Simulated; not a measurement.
## PbBrF: levels along high-symmetry lines

```
CELL_PARAMETERS angstrom
4.18000 0.00000 0.00000
0.00000 4.18000 0.00000
0.00000 0.00000 7.59000
ATOMIC_POSITIONS crystal
Pb 0.00000 0.50000 0.19500
Pb 0.50000 0.00000 0.80500
Br 0.00000 0.50000 0.65000
Br 0.50000 0.00000 0.35000
F 0.50000 0.50000 0.00000
F 0.00000 0.00000 0.00000
```

Atom numbers follow the list: Pb1, Pb2, Br3, Br4, F5, F6.

Conventional cell: a = 4.180 Å, b = 4.180 Å, c = 7.590 Å, α = 90.00°, β = 90.00°, γ = 90.00°. Around Pb (atom 1) lie 4 F at 2.56 Å. Around Br (atom 3) lie 5 Pb at 3.18 to 3.45 Å and 4 F at 3.38 Å. Around F (atom 5) lie 4 Pb at 2.56 Å.

The cell is COD entry 1010469, as deposited and not checked against the literature; nothing was relaxed. It is an old determination, and later ones may differ.

No spin–orbit coupling, which matters for the heavy atoms here.

Level of theory: DFT, PBE, all-electron LAPW, scalar-relativistic.

The runs use a Γ-centred 6×6×4 k mesh, Fermi–Dirac smearing of 0.02 eV, basis error target 1 meV/atom, no spin polarisation.

Points in fractions of the reciprocal vectors of this cell: Γ (0, 0, 0), X (0, 0.5, 0), M (0.5, 0.5, 0), Z (0, 0, 0.5), R (0, 0.5, 0.5), A (0.5, 0.5, 0.5). The path joins them by straight lines in the order Γ–X–M–Γ–Z–R–A–Z–X; legs that retrace an earlier one aren't tabulated. Energies are in eV from the top of the valence band.

Metal or insulator at this level of theory?

An insulator or semiconductor: gap 2.60 eV, direct at Z (0, 0, 0.5).

Tabulate bands 66 to 71, counted from the lowest band of the run, along the path.


```tsv
k (1/Å)	point	band 66	band 67	band 68	band 69	band 70	band 71
0.00	Γ	-0.99	-0.99	-0.33	3.62	4.58	5.92
0.19		-0.95	-0.66	-0.37	3.80	4.68	5.43
0.38		-0.86	-0.50	-0.26	4.06	4.71	4.87
0.56		-0.80	-0.68	-0.13	3.86	4.31	4.84
0.75	X	-0.90	-0.32	-0.32	3.92	3.92	4.89
0.94		-1.09	-0.48	-0.48	4.23	4.23	4.66
1.13		-0.99	-0.89	-0.89	4.47	4.47	4.89
1.32		-1.23	-0.82	-0.82	4.40	4.40	5.22
1.50	M	-1.33	-0.74	-0.74	4.34	4.34	5.28
1.77		-1.08	-0.99	-0.68	4.29	4.62	4.85
2.03		-0.60	-0.55	-0.52	4.11	4.79	4.95
2.30		-1.04	-0.41	-0.39	3.98	4.81	4.84
2.57	Γ	-0.99	-0.99	-0.33	3.62	4.58	5.92
2.67		-0.95	-0.95	-0.28	3.43	4.57	5.94
2.77		-0.87	-0.87	-0.17	3.05	4.47	6.00
2.88		-0.81	-0.81	-0.05	2.72	4.32	6.07
2.98	Z	-0.79	-0.79	0.00	2.60	4.25	6.12
3.17		-0.77	-0.66	-0.12	2.87	4.26	5.83
3.36		-0.74	-0.44	-0.36	3.54	3.98	5.16
3.54		-0.79	-0.76	-0.17	3.59	4.21	4.51
3.73	R	-0.91	-0.35	-0.35	3.71	3.71	4.92
3.92		-1.09	-0.36	-0.36	3.59	3.59	4.98
4.11		-1.22	-0.75	-0.75	3.70	3.70	5.42
4.30		-1.69	-1.06	-1.06	4.21	4.21	5.45
4.48	A	-2.09	-1.12	-1.12	4.77	4.77	5.02
4.75		-1.27	-1.10	-0.83	3.52	4.92	5.01
5.01		-0.75	-0.63	-0.45	3.30	4.87	5.03
5.28		-0.95	-0.47	-0.23	3.11	4.37	5.39
5.55	Z	-0.79	-0.79	0.00	2.60	4.25	6.12
5.76		-0.79	-0.67	-0.15	2.99	4.31	5.78
5.98		-0.79	-0.49	-0.29	3.89	4.11	5.10
6.19		-0.80	-0.69	-0.13	3.81	4.34	4.86
6.40	X	-0.90	-0.32	-0.32	3.92	3.92	4.89
```

Time and hardware: the run behind this (6 atoms in its input) took 90 s of wall time on 2 threads (processor not recorded). The program was a development build.
